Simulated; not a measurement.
NbB2 under changes of volume

One of the cells (9.089 Å³/atom); the others are scaled copies at fixed shape and fractional positions:

```
Nb B
1.0
     3.08600    0.00000    0.00000
    -1.54300    2.67255    0.00000
     0.00000    0.00000    3.30600
Nb B
1 2
Cartesian
  0.0000 0.0000 0.0000
  1.5430 0.8909 1.6530
  0.0000 1.7817 1.6530
```

| Item | Value |
| --- | --- |
| Program | unnamed code |
| Functional | RPBE |
| Potentials or basis | built-in PAW |
| Cutoff | 420 eV (not typed: the program's choice for these potentials) |
| k mesh | 10 × 10 × 8 |
| Occupations | fermi-dirac, width 0.05 eV |
| Spin | no spin polarisation |

```csv
volume (Å³/atom),energy over the lowest point (meV/atom),pressure (GPa)
8.543,81.45,32.7
8.725,?,?
8.907,25.60,17.1
9.089,10.05,10.4
9.271,1.74,4.4
9.452,0.00,-1.2
9.634,4.23,-6.2
```

Question: What does the run at 8.725 Å³/atom give?

Answer: Energy over the lowest point 49.13 meV/atom; pressure 24.5 GPa.

Worked out: A Birch-Murnaghan fit of order 3 (a polynomial in V^(-2/3)) to the other rows has its minimum at 9.41 Å³/atom with B0 = V·E''(V) = 278 GPa and B' = 3.9 at fixed shape and positions, which overstates the stiffness. It gives 49.13 meV/atom at 8.725 Å³/atom, against the run's 49.13, and -dE/dV = 24.5 GPa, against 24.5.

Energies are extrapolated to zero smearing.

Caveats: the PAW data sets come from PBE, with cores solved anew for the run's functional, which leaves a small shift of forces and pressure.

Run times: 7 timed runs behind this (RPBE single point; inputs of 3 atoms) took 1.5 to 1.9 s of wall time each (median 1.5 s), on 2 threads of Arm Neoverse N1. Launch command: `dft run input.yaml --threads 2 --pin off --max-ram 5120MiB --backend cpu --events-out ev --progress --plain --runs-dir out`. The hosts were shared, and the program was a development build.
